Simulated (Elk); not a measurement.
# ZnS (F-43m) in Elk: a series of runs

One crystal, ZnS, is run at these levels: PBEsol, TB-mBJ; tasks: band structure.

Program: Elk 11.2.3 (patched build). These are calculated values, not measurements. Logs are shortened: lines on timing, memory, paths and dates and some standing lists are left out, and cuts for length are marked.

**The experiment to reproduce.**

“Electronic, vibrational, and thermodynamic properties of ZnS (zincblende and rocksalt structure)”, 2009, arxiv:0911.5022 quotes, for a bulk crystal of ZnS at 19 K: band gap 3.85 eV (direct).

How close the calculation comes is told below.

### 1 The structure

The structure is cubic, space group F-43m (No. 216). The conventional cell has a = 5.404 Å, b = 5.404 Å, c = 5.404 Å, α = 90.00°, β = 90.00°, γ = 90.00°. Zn (site symmetry -43m) has 4 S at 2.34 Å as nearest neighbours. Around S (site symmetry -43m) lie 4 Zn at 2.34 Å.

### 2 Band structure, PBEsol

elk.in

```
tasks
  0
  21

xctype
  22

rgkmax
  8.0

gmaxvr
  14.0

lmaxapw
  9

lmaxo
  8

nrmtscf
  1.5

nempty
  8

epspot
  1e-06

epsengy
  1e-05

maxscl
  120

stype
  3

swidth
  0.001837466

tforce
  .true.

plot1d
  10 80
  0.0 0.0 0.0
  0.5 0.0 0.5
  0.5 0.25 0.75
  0.375 0.375 0.75
  0.0 0.0 0.0
  0.5 0.5 0.5
  0.625 0.25 0.625
  0.5 0.25 0.75
  0.5 0.5 0.5
  0.375 0.375 0.75

sppath
  './'

avec
  0.00000000000 5.10603998874 5.10603998874
  5.10603998874 0.00000000000 5.10603998874
  5.10603998874 5.10603998874 0.00000000000

atoms
  2
  'Zn.in'
  1
  0.7500000000 0.7500000000 0.7500000000   0.000 0.000 0.000
  'S.in'
  1
  0.0000000000 0.0000000000 0.0000000000   0.000 0.000 0.000

ngridk
  9 9 9
```

Zn.in

```
 'Zn'                                       : spsymb
 'zinc'                                     : spname
  -30.0000                                  : spzn
   119233.3130                              : spmass
  0.365148E-06    2.1600    37.9880    500    : rminsp, rmt, rmaxsp, nrmt
  10                                        : nstsp
   1   0   1   2.00000  T                   : nsp, lsp, ksp, occsp, spcore
   2   0   1   2.00000  T
   2   1   1   2.00000  T
   2   1   2   4.00000  T
   3   0   1   2.00000  T
   3   1   1   2.00000  F
   3   1   2   4.00000  F
   3   2   2   4.00000  F
   3   2   3   6.00000  F
   4   0   1   2.00000  F
   1                                        : apword
    0.1500   0  F                           : apwe0, apwdm, apwve
   0                                        : nlx
   5                                        : nlorb
   0   2                                    : lorbl, lorbord
    0.1500   0  F                           : lorbe0, lorbdm, lorbve
    0.1500   1  F
   1   2                                    : lorbl, lorbord
    0.1500   0  F                           : lorbe0, lorbdm, lorbve
    0.1500   1  F
   2   2                                    : lorbl, lorbord
    0.1500   0  F                           : lorbe0, lorbdm, lorbve
    0.1500   1  F
   1   2                                    : lorbl, lorbord
    0.1500   0  F                           : lorbe0, lorbdm, lorbve
   -3.0221   0  T
   2   2                                    : lorbl, lorbord
    0.1500   0  F                           : lorbe0, lorbdm, lorbve
   -0.3778   0  T
```

S.in

```
 'S'                                        : spsymb
 'sulphur'                                  : spname
  -16.0000                                  : spzn
   58450.91931                              : spmass
  0.500000E-06    1.9800    35.5775    400    : rminsp, rmt, rmaxsp, nrmt
   7                                        : nstsp
   1   0   1   2.00000  T                   : nsp, lsp, ksp, occsp, spcore
   2   0   1   2.00000  T
   2   1   1   2.00000  T
   2   1   2   4.00000  T
   3   0   1   2.00000  F
   3   1   1   2.00000  F
   3   1   2   2.00000  F
   1                                        : apword
    0.1500   0  F                           : apwe0, apwdm, apwve
   0                                        : nlx
  4    : nlorb
   0   2                                    : lorbl, lorbord
    0.1500   0  F                           : lorbe0, lorbdm, lorbve
    0.1500   1  F
   1   2                                    : lorbl, lorbord
    0.1500   0  F                           : lorbe0, lorbdm, lorbve
    0.1500   1  F
   0   2                                    : lorbl, lorbord
    0.1500   0  F                           : lorbe0, lorbdm, lorbve
   -0.6346   0  T
   2   2
    0.3000   0  F
    0.3000   1  F
```

Potentials or basis: APW+lo.

Command:

```console
$ OMP_NUM_THREADS=2 elk
```

INFO.OUT:

```text
┌─────────────────────────┐
│ Elk code version 11.2.3 │
└─────────────────────────┘

All units are atomic (Hartree, Bohr, etc.)

┌─────────────────────────────────────────────────┐
│ Ground-state run starting from atomic densities │
└─────────────────────────────────────────────────┘

Lattice vectors :
   0.000000000       5.106039989       5.106039989
   5.106039989       0.000000000       5.106039989
   5.106039989       5.106039989       0.000000000

Reciprocal lattice vectors :
 -0.6152698883      0.6152698883      0.6152698883
  0.6152698883     -0.6152698883      0.6152698883
  0.6152698883      0.6152698883     -0.6152698883

Unit cell volume      :    266.2457174
Brillouin zone volume :   0.9316589797

Muffin-tin inner radius fraction :   0.1000000000E-01

Nuclei treated as point charges

Species : 1 (Zn)
 parameters loaded from : Zn.in
 name : zinc
 nuclear charge    :   -30.00000000
 electronic charge :    30.00000000
 atomic mass :    119233.3130
 muffin-tin radius :    2.160000000
 number of radial points in muffin-tin :    749
 inner part over the whole radius :   0.9853798966E-02
 number on inner part of muffin-tin    :    533
 approximate nuclear radius :   0.7484757725E-04
 number of mesh points to nuclear radius :    269
 atomic positions (lattice), magnetic fields (Cartesian) :
  1 :   0.00000000  0.00000000  0.00000000    0.00000000  0.00000000  0.00000000

Species : 2 (S)
 parameters loaded from : S.in
 name : sulphur
 nuclear charge    :   -16.00000000
 electronic charge :    16.00000000
 atomic mass :    58450.91931
 muffin-tin radius :    1.980000000
 number of radial points in muffin-tin :    597
 inner part over the whole radius :   0.9992800666E-02
 number on inner part of muffin-tin    :    421
 approximate nuclear radius :   0.6195814986E-04
 number of mesh points to nuclear radius :    201
 atomic positions (lattice), magnetic fields (Cartesian) :
  1 :   0.25000000  0.25000000  0.25000000    0.00000000  0.00000000  0.00000000

Total number of atoms per unit cell :    2
Total muffin-tin volume :    74.72838587
 ratio of muffin-tin to unit cell volume :   0.2806745085

Spin treatment :
 spin-unpolarised

Number of Bravais lattice symmetries :   48
Number of crystal symmetries         :   24
Crystal has no inversion symmetry
[... 91 lines left out ...]
 muffin-tins (core leakage)
  species : 1 (Zn)
   atom 1                    :    28.30442410     (  0.3570237489E-03)
  species : 2 (S)
   atom 1                    :    14.05659860     (  0.3059392711E-03)
 total in muffin-tins        :    42.36102270
 total calculated charge     :    45.99940257
 total charge                :    46.00000000
 error                       :   0.5974342385E-03

┌─────────────────┐
│ Loop number : 2 │
└─────────────────┘

Energies :
 Fermi                       :     0.67645731560472E-01
 sum of occupied eigenvalues :     -1255.0892395213
 electron kinetic            :      2225.6127729334
 core electron kinetic       :      2000.7516506951
 Coulomb                     :     -4324.2516050706
 Coulomb potential           :     -3356.5630860407
 nuclear-nuclear             :     -297.19504267166
 electron-nuclear            :     -4703.6759925999
 Madelung                    :     -2645.9700620503
 xc potential                :     -124.13892641408
 exchange                    :     -92.750071626448
 correlation                 :     -2.3793823277992
 electron entropic           :    -0.38402347577276E-11
 total energy                :     -2193.7682860914
[... 9 lines left out ...]
Charges :
 core                        :    22.00000000
 valence                     :    24.00000000
 interstitial                :    3.639007528
 muffin-tins (core leakage)
  species : 1 (Zn)
   atom 1                    :    28.30888193     (  0.3565154189E-03)
  species : 2 (S)
   atom 1                    :    14.05211054     (  0.3060732248E-03)
 total in muffin-tins        :    42.36099247
 total calculated charge     :    45.99940284
 total charge                :    46.00000000
 error                       :   0.5971628877E-03

RMS change in Kohn-Sham potential (target) :   0.2926866553     (  0.1000000000E-05)
Absolute change in total energy (target)   :   0.9529420466E-01 (  0.1000000000E-04)

[... 13 loops left out; their totals and residuals stand in TOTENERGY.OUT and RMSDVS.OUT ...]

┌──────────────────┐
│ Loop number : 16 │
└──────────────────┘

Energies :
 Fermi                       :     0.16655909545428
 sum of occupied eigenvalues :     -1252.0554725849
 electron kinetic            :      2227.6068314308
 core electron kinetic       :      2000.7152349348
 Coulomb                     :     -4325.6960246954
 Coulomb potential           :     -3354.9081217694
 nuclear-nuclear             :     -297.19504267166
 electron-nuclear            :     -4708.1916586610
 Madelung                    :     -2648.2419638107
 xc potential                :     -124.75418224619
 exchange                    :     -92.868343733706
 correlation                 :     -2.3829917980452
 electron entropic           :    -0.40394926364278E-11
 total energy                :     -2193.3405287964
[... 9 lines left out ...]
Charges :
 core                        :    22.00000000
 valence                     :    24.00000000
 interstitial                :    3.678172979
 muffin-tins (core leakage)
  species : 1 (Zn)
   atom 1                    :    28.47023357     (  0.3411975440E-03)
  species : 2 (S)
   atom 1                    :    13.85159345     (  0.3051038799E-03)
 total in muffin-tins        :    42.32182702
 total calculated charge     :    45.99940911
 total charge                :    46.00000000
 error                       :   0.5908941079E-03

RMS change in Kohn-Sham potential (target) :   0.7181459534E-08 (  0.1000000000E-05)
Absolute change in total energy (target)   :   0.2790464350E-05 (  0.1000000000E-04)

Convergence targets achieved

┌──────────────────┐
│ Loop number : 17 │
└──────────────────┘

Energies :
 Fermi                       :     0.16655909549610
 sum of occupied eigenvalues :     -1252.0554726353
 electron kinetic            :      2227.6068315122
 core electron kinetic       :      2000.7152349187
 Coulomb                     :     -4325.6960247631
 Coulomb potential           :     -3354.9081217081
 nuclear-nuclear             :     -297.19504267166
 electron-nuclear            :     -4708.1916588560
 Madelung                    :     -2648.2419639090
 xc potential                :     -124.75418243944
 exchange                    :     -92.868343739724
 correlation                 :     -2.3829917982696
 electron entropic           :    -0.40394928235285E-11
 total energy                :     -2193.3405287888
[... 9 lines left out ...]
Charges :
 core                        :    22.00000000
 valence                     :    24.00000000
 interstitial                :    3.678172976
 muffin-tins (core leakage)
  species : 1 (Zn)
   atom 1                    :    28.47023357     (  0.3411975432E-03)
  species : 2 (S)
   atom 1                    :    13.85159345     (  0.3051038767E-03)
 total in muffin-tins        :    42.32182702
 total calculated charge     :    45.99940911
 total charge                :    46.00000000
 error                       :   0.5908941036E-03

┌──────────────────────────────┐
│ Self-consistent loop stopped │
└──────────────────────────────┘

Warning : core states of species 1 leak from the muffin-tin :   0.3411975432E-03

Warning : core states of species 2 leak from the muffin-tin :   0.3051038767E-03

Wrote STATE.OUT

Warning : forces can be off the total's slope at a low rgkmax or by a GGA

Forces :
 species :    1 (Zn)
  atom :    1
   Hellmann-Feynman          :     0.00000000    0.00000000   -0.00000000
   IBS                       :    -0.00000000   -0.00000000    0.00000000
   total force               :     0.00000000    0.00000000   -0.00000000
   total magnitude           :     0.00000000
 species :    2 (S)
  atom :    1
   Hellmann-Feynman          :     0.00000000    0.00000000   -0.00000000
   IBS                       :    -0.00000000   -0.00000000    0.00000000
   total force               :    -0.00000000   -0.00000000    0.00000000
   total magnitude           :     0.00000000
```

Wall time 41 s (2 threads of Arm Neoverse V1, shared host); peak memory 0.09 GiB.

Results:

```
Free energy             : -59683.8363 eV
Band gap on the k mesh  : 1.97 eV, direct
Band gap along the path : 1.97 eV, direct
```

Levels at the corners of the path, in eV from the valence-band top:
```
point  band 9  band 10  band 11  band 12  band 13  band 14  band 15  band 16
    Γ   -5.87     0.00     0.00     0.00     1.97     6.27     6.27     6.27
    X   -5.65    -4.61    -2.25    -2.25     3.24     3.96    10.82    11.84
    W   -5.47    -4.64    -2.80    -2.76     5.55     5.98     7.73     8.05
    K   -5.52    -4.67    -3.16    -1.83     3.98     5.86     9.22     9.65
    Γ   -5.87     0.00     0.00     0.00     1.97     6.27     6.27     6.27
    L   -5.67    -5.36    -0.88    -0.88     3.19     6.80     6.80     8.69
    U   -5.52    -4.67    -3.16    -1.83     3.98     5.86     9.22     9.65
    W   -5.47    -4.64    -2.80    -2.76     5.55     5.98     7.73     8.05
    L   -5.67    -5.36    -0.88    -0.88     3.19     6.80     6.80     8.69
    K   -5.52    -4.67    -3.16    -1.83     3.98     5.86     9.22     9.65
```

Caveat: some core charge leaks from the spheres.

### 3 Band structure, TB-mBJ

elk.in, as its differences from that of step 2:

```diff
@@ -5,3 +5,3 @@
 xctype
-  22
+  100 208 12
 
@@ -25,5 +25,2 @@
 
-epspot
-  1e-06
-
 epsengy
@@ -40,3 +37,9 @@
 
-tforce
+mixtype
+  1
+
+beta0
+  0.15
+
+metagga
   .true.
```

Zn.in is that of step 2.

S.in is that of step 2.

Potentials or basis: APW+lo.

Command:

```console
$ OMP_NUM_THREADS=2 elk
```

Wall time 3 min (2 threads of Arm Neoverse V1, shared host); peak memory 0.15 GiB.

Results (log left out):

```yaml
Band_gap_on_the_k_mesh: 3.75 eV, direct
Band_gap_along_the_path: 3.75 eV, direct
```

Levels at the corners of the path, in eV from the valence-band top:
```csv
point,band 8,band 9,band 10,band 11,band 12,band 13,band 14,band 15,band 16,band 17
Γ,-5.34,-5.34,0.00,0.00,0.00,3.75,7.33,7.33,7.33,11.71
X,-5.27,-5.14,-4.01,-2.01,-2.01,4.43,5.13,12.20,13.23,13.23
W,-5.40,-4.99,-4.01,-2.44,-2.43,6.47,7.16,8.84,8.93,13.91
K,-5.31,-5.03,-4.05,-2.78,-1.62,5.17,6.92,10.11,10.53,12.13
Γ,-5.34,-5.34,0.00,0.00,0.00,3.75,7.33,7.33,7.33,11.71
L,-5.32,-5.16,-4.76,-0.77,-0.77,4.66,7.70,7.70,10.11,13.37
U,-5.31,-5.03,-4.05,-2.78,-1.62,5.17,6.92,10.11,10.53,12.13
W,-5.40,-4.99,-4.01,-2.44,-2.43,6.47,7.16,8.84,8.93,13.91
L,-5.32,-5.16,-4.76,-0.77,-0.77,4.66,7.70,7.70,10.11,13.37
K,-5.31,-5.03,-4.05,-2.78,-1.62,5.17,6.92,10.11,10.53,12.13
```

Caveat: this is a model potential without an energy functional, so only levels have meaning; some core charge leaks from the spheres.

### 4 Against experiment

Step 2. A measured gap of ZnS is 3.85 eV (direct; 19 K; quoted in “Electronic, vibrational, and thermodynamic properties of ZnS (zincblende and rocksalt structure)”, 2009, arxiv:0911.5022); the calculated 1.97 eV misses it by -1.88 eV. The value is that of PBEsol, without temperature or zero-point motion. Semilocal functionals fall short of measured gaps as a rule.

Step 3. Against the measured gap of ZnS, 3.85 eV (direct; 19 K; quoted in “Electronic, vibrational, and thermodynamic properties of ZnS (zincblende and rocksalt structure)”, 2009, arxiv:0911.5022), the calculated 3.75 eV is off by -0.10 eV. The value is that of TB-mBJ, without temperature or zero-point motion.
